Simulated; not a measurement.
# Strain response of ZnNi

Method: DFT PBEsol, scalar-relativistic, plane waves, PAW. Run with 420 eV cutoff, 20×20×16 k-mesh, Gaussian smearing of 0.10 eV, no spin polarisation.

Starting point, cell and atoms relaxed:

```
Zn Ni
1.0
     2.66851    0.00000    0.00000
     0.00000    2.66851    0.00000
     0.00000    0.00000    3.22078
Zn Ni
1 1
Direct
  0.50000 0.50000 0.50000
  0.00000 0.00000 0.00000
```

Deformation: biaxial strain in the a-b plane, with the length and tilt of c and the atoms relaxed, all within the symmetry that the strain leaves. Energies are extrapolated to zero smearing.

```tsv
strain (%)	ΔE (meV/atom)	a (Å)	b (Å)	c (Å)
-3.0	8.9	2.588	2.588	3.374
-2.0	3.8	2.615	2.615	3.322
-1.0	0.9	2.642	2.642	3.272
+0.0	0.0	2.669	2.669	3.221
+1.0	0.9	2.695	2.695	3.172
+2.0	3.2	2.722	2.722	3.120
+3.0	6.6	2.749	2.749	3.066
```

Q: What stiffness (1/V) d²E/dε² at zero strain does a cubic fit over all points give?

A: A cubic fit gives (1/V) d²E/dε² = 239 GPa at zero strain (twice the biaxial modulus).

Q: How does the free axis c answer a small strain?

A: Between the innermost points its strain is -1.55 times the applied one.

Cost: 7 runs of about 7.3 core-minutes in all, on Arm Neoverse V2 (shared hosts).